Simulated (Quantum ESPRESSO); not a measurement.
Crystal: CuO.

```
CELL_PARAMETERS angstrom
2.87950 0.00000 0.00000
0.03907 2.87928 0.00000
0.01750 0.01724 5.17634
ATOMIC_POSITIONS crystal
Cu 0.00000 0.50000 0.00000
Cu 0.50000 0.00000 0.50000
O 0.99842 0.00167 0.74989
O 0.00158 0.99833 0.25011
```

The cell comes from a database or a generator and needn't be the stable form of this composition.

- Program: Quantum ESPRESSO 7.5
- Task: single point
- Functional: PBEsol
- Potentials or basis: GBRV 1.5 PBEsol
- Cutoff: 762 eV
- Density cutoff: 6095 eV
- k mesh: 9 × 9 × 5
- Occupations: fermi-dirac, width 0.05 eV
- Spin: no spin polarisation

On this cell: pressure -1.4 GPa; largest force 0.012 eV/Å; band gap on the k mesh none (metal or under the smearing width).

The same run follows on a disturbed copy (atoms moved at random, drawn with an rms of 0.05 Å):

```xyz
4
Lattice="2.8795 0.0000 0.0000 0.0391 2.8793 0.0000 0.0175 0.0172 5.1763" Properties=species:S:1:pos:R:3 pbc="T T T"
Cu   -0.0177    1.4585   -0.0007
Cu    1.4094    0.0115    2.6013
O     2.8805   -0.0141    3.8669
O     0.0432    2.8597    1.2942
```

What changes?

The energy (extrapolated to zero smearing) moves by +7.8 meV/atom; pressure -1.1 GPa; largest force 0.661 eV/Å; band gap on the k mesh none (metal or under the smearing width).

Forces on the atoms (eV/Å):
```
Cu   0.129 -0.649 -0.011
Cu   0.521 -0.119 -0.317
O   -0.334  0.400  0.281
O   -0.316  0.367  0.047
```

Stress tensor (GPa, compression positive):
```
 0.22  0.04 -0.12
 0.04 -0.31 -0.22
-0.12 -0.22 -3.16
```

Caveats: the run has no spin polarisation; semilocal functionals often make such compounds metallic where correlation or magnetic order opens a gap, which also shifts bond lengths.

Of two timed runs behind this (PBEsol single point; inputs of 4 atoms), the shorter took 2.5 min of wall time and the longer 2.7 min, on 2 MPI ranks of Intel Xeon Platinum 8488C (Sapphire Rapids). The hosts were shared with other jobs.
